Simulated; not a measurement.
**Sc2ZnS4: which input changes reach the field gradients?**

Cell: a Materials Project structure (computed, not necessarily an observed phase).

Space group Fd-3m:1 (No. 227); a = 10.5004 Å.

| site | Wyckoff | site symmetry | x | y | z |
| --- | --- | --- | --- | --- | --- |
| Sc | 16c | .-3m | 0.6250 | 0.3750 | 0.8750 |
| Zn | 8b | -43m | 0.2500 | 0.2500 | 0.7500 |
| S | 32e | .3m | 0.3794 | 0.6206 | 0.1206 |

One atom of each set is listed; the run and its k-mesh use a cell of 14 atoms with edges of 7.42, 7.42, 7.42 Å.

Reference run. Level of theory: DFT, PBE, plane waves and PAW, scalar-relativistic, 420 eV cutoff, Γ-centred 5×5×5 k-points, Fermi–Dirac smearing 0.02 eV.

It gives V_zz (10²¹ V/m²) S 5.88 (η 0.00), Sc 0.75 (η 0.00), among others. Each of these runs changes the input as listed (caps on SCF iterations aside):

A. basis.ecutrho_ratio: not typed → 6; hamiltonian.pseudopotentials: {kind: paw} → {kind: nc, accuracy: standard}
B. kpoints.mp_grid.grid: [5, 5, 5] → [1, 1, 1]

**Question.** How does each run end, and how far do the gradients move?

**Answer.** 

```csv
run,S V_zz (η),Sc V_zz (η),"largest change of a gradient tensor, all atoms",note
A,–,–,–,refused: output.efg without hamiltonian.pseudopotentials.kind: paw|paw_fr|all_electron or hamiltonian.pseudopotentials.kind: all_electron — the all-electron EFG reconstruction …
B,4.43 (0.00),0.53 (0.00),1.45,converged; mesh coarser than the reference's
```

Run B moves a gradient tensor by up to 1.45, on S (V_zz from 5.88 to 4.43); against its own size the tensor moves most on Sc among sites above 0.3 (by 0.22, V_zz from 0.75 to 0.53). Run B holds the Γ point alone as its k-mesh, so its numbers aren't properties of the crystal.

On the reference run: With a gap of 0.5 eV on this mesh, small gradients can still move by 0.1 × 10²¹ V/m² or more as the k-mesh gets denser.
